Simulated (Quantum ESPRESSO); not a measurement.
Runs of Quantum ESPRESSO 7.5 on BiO. It takes space group R3m (No. 160, trigonal). The conventional cell has a = 4.000 Å, b = 4.000 Å, c = 9.367 Å, α = 90.00°, β = 90.00°, γ = 120.00°. Bi (site symmetry 3m) has 4 O at 2.41 to 2.44 Å as nearest neighbours. O (site symmetry 3m) is surrounded by 4 Bi at 2.41 to 2.44 Å. The cell comes from a database or a generator and needn't be the stable form of this composition.

```csv
task,level,potentials or basis,cell,k mesh,cutoff (eV),SCF threshold,symmetry,form of the LDA correlation,gap on the mesh (eV),pressure (GPa),V0 of scaled cells (Å³/atom),B0 (GPa),largest force (eV/Å)
equation of state,PBE,SSSP 1.3 efficiency PBE,as given,8 × 8 × 8,748,4e-10 Ry,-,-,-,-,(b),(a),-
single point,PBEsol,PseudoDojo 0.4.1 SR PBEsol standard,as given,8 × 8 × 8,1143,4e-10 Ry,-,-,none,-2.6,-,-,0.03
equation of state,PBEsol,PseudoDojo 0.4.1 SR PBEsol standard,as given,8 × 8 × 8,1143,4e-10 Ry,-,-,-,-,20.95,(c),-
band structure,r2SCAN,SG15 PBE 1.2,as given,6 × 6 × 6,1197,1e-08 Ry,off,-,none,-2.5,-,-,0.03
single point,PBEsol,PseudoDojo 0.4.1 SR PBEsol standard,"atoms moved at random, drawn with an rms of 0.05 Å",8 × 8 × 8,1143,4e-10 Ry,-,-,none,-2.6,-,-,0.04
band structure,LDA,PseudoDojo 0.4.1 SR LDA standard,as given,8 × 8 × 8,1143,4e-10 Ry,-,PW92,none,-4.8,-,-,0.04
single point,PBE,SSSP 1.3 efficiency PBE,as given,8 × 8 × 8,748,4e-10 Ry,-,-,none,0.2,-,-,0.01
band structure,PBEsol,PseudoDojo 0.4.1 SR PBEsol standard,as given,8 × 8 × 8,1143,4e-10 Ry,-,-,none,-2.6,-,-,0.03
```

Alike in all rows: no spin polarisation; smearing fermi-dirac 0.05 eV.

Q: Fill in the values left out.

A: (a) 78; (b) 21.73; (c) 87.

Caveats: spin-orbit coupling is left out, which moves the levels of the heavy elements; an odd number of electrons without spin polarisation forces a metal (some runs); a magnetic or distorted state may lie lower (some runs); the cell was scaled at fixed shape and fractional positions, which overstates the stiffness of a crystal with free parameters, most of all of layers and chains (some runs); the potentials were made for another functional, which shifts forces and pressure (some runs).

A k mesh can miss the band edges, and the runs leave out spin-orbit coupling on Bi.

A gap of «none» marks a metal or a gap under the smearing width.

Wall time of the runs with 2 atoms in the input: PBE single point, 21 s; PBEsol band structure, 61 s; LDA band structure, 68 s; PBEsol single point (2 runs), 35 s to 2.1 min each; PBE equation of state, 2.4 min; PBEsol equation of state, 4.6 min; r2SCAN band structure, 4.6 min. They ran on 2 MPI ranks of AMD EPYC 7R43 (Zen 3). Each time covers all that its run computed. The hosts were shared, so the times are rough.
